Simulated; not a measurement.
Input deck for the program, then the block of the output on the nuclei.

The start is a refined structure from the COD.

```yaml
crystal:
  lattice:
    - [4.0285, -7.983, 0.0]
    - [4.0285, 7.983, 0.0]
    - [-0.6021197902, 0.0, 3.3940036473]
  atoms:
    - { symbol: Cd, position: [0.2389, 0.2389, 0.7823] }
    - { symbol: Cd, position: [0.97289, 0.73397, 0.0834] }
    - { symbol: Cd, position: [0.73397, 0.97289, 0.0834] }
    - { symbol: Cd, position: [0.65198, 0.30028, 0.4105] }
    - { symbol: Cd, position: [0.30028, 0.65198, 0.4105] }
    - { symbol: B, position: [0.9635, 0.3545, 0.833] }
    - { symbol: B, position: [0.3545, 0.9635, 0.833] }
    - { symbol: B, position: [0.597, 0.597, 0.474] }
    - { symbol: O, position: [0.8981, 0.4393, 0.025] }
    - { symbol: O, position: [0.4393, 0.8981, 0.025] }
    - { symbol: O, position: [0.7589, 0.6081, 0.52] }
    - { symbol: O, position: [0.6081, 0.7589, 0.52] }
    - { symbol: O, position: [0.1554, 0.4428, 0.844] }
    - { symbol: O, position: [0.4428, 0.1554, 0.844] }
    - { symbol: O, position: [0.4228, 0.4228, 0.365] }
    - { symbol: O, position: [0.8303, 0.1759, 0.64] }
    - { symbol: O, position: [0.1759, 0.8303, 0.64] }
    - { symbol: F, position: [0.0278, 0.0278, 0.171] }
kpoints:
  mp_grid: { grid: [3, 3, 6] }
scf:
  occupations: { method: fermi_dirac, width: 0.02 }
hamiltonian:
  xc: pbe
  pseudopotentials: { kind: paw }
output:
  forces: true
  stress: true
  populations: true
  efg:
    quadrupole_moments_barn: { B: 0.04059, O: -0.02558 }
    contact_densities: true
relax:
  f_tol: 0.02
  max_steps: 60
```

```sh
dft run input.yaml --threads 2 --pin off --max-ram 5120MiB --backend cpu --events-out ev --progress --plain --runs-dir out
```

The run relaxes the ions first, and the block belongs to the relaxed positions.

Of the output, the block on the nuclei alone is shown; the set-up, the SCF iterations, energies, forces and stress are cut. One atom of each set with nearly equal values is shown.

```
--- PAW observables at the nuclei: V_zz in 10²¹ V/m², potentials from the cell's mean, atoms counted from 1 ---
  atom   1  Cd V_zz =    +4.741714   η = 0.3142   by run symmetry: allowed
            electrostatic potential = -7706.438915 V   contact ρ = 1035845.023913 e/Å³
  atom   2  Cd V_zz =    +5.302197   η = 0.9060   by run symmetry: allowed
            electrostatic potential = -7706.646303 V   contact ρ = 1035848.764196 e/Å³
  atom   4  Cd V_zz =    +4.514475   η = 0.0585   by run symmetry: allowed
            electrostatic potential = -7706.418847 V   contact ρ = 1035851.830033 e/Å³
  atom   6  B  V_zz =    +2.629521   η = 0.0668   by run symmetry: allowed   C_q = +2.5808 MHz
            electrostatic potential = -325.644486 V   contact ρ = 486.649933 e/Å³
  atom   8  B  V_zz =    +2.640070   η = 0.0440   by run symmetry: allowed   C_q = +2.5911 MHz
            electrostatic potential = -325.663778 V   contact ρ = 486.667847 e/Å³
  atom   9  O  V_zz =    -4.923391   η = 0.9331   by run symmetry: allowed   C_q = +3.0452 MHz
            electrostatic potential = -624.513201 V   contact ρ = 2156.405274 e/Å³
  atom  11  O  V_zz =    -4.616151   η = 0.6871   by run symmetry: allowed   C_q = +2.8552 MHz
            electrostatic potential = -624.148129 V   contact ρ = 2156.216509 e/Å³
  atom  13  O  V_zz =    -3.669939   η = 0.9611   by run symmetry: allowed   C_q = +2.2699 MHz
            electrostatic potential = -624.040380 V   contact ρ = 2156.494802 e/Å³
  atom  15  O  V_zz =    -8.408389   η = 0.4595   by run symmetry: allowed   C_q = +5.2008 MHz
            electrostatic potential = -624.502121 V   contact ρ = 2155.611774 e/Å³
  atom  16  O  V_zz =    -7.254685   η = 0.3745   by run symmetry: allowed   C_q = +4.4872 MHz
            electrostatic potential = -624.345837 V   contact ρ = 2156.173211 e/Å³
  atom  18  F  V_zz =    +2.054138   η = 0.7241   by run symmetry: allowed
            electrostatic potential = -740.263488 V   contact ρ = 3128.543437 e/Å³
```

The relaxation (7 steps) took 4.3 min of wall time (7.2 min of CPU time) and 0.87 GiB at its peak, on 2 threads of Intel Xeon Processor @ 2.50GHz (Skylake/Cascade Lake) (x86_64; 62 cores open to the job, memory cap 5.0 GiB, no GPU), a shared host with a load of 0.9 a core.

Without spin–orbit coupling (the program notes it for Cd) the gradients can shift by some per cent, and by up to a factor of two, as the program warns.
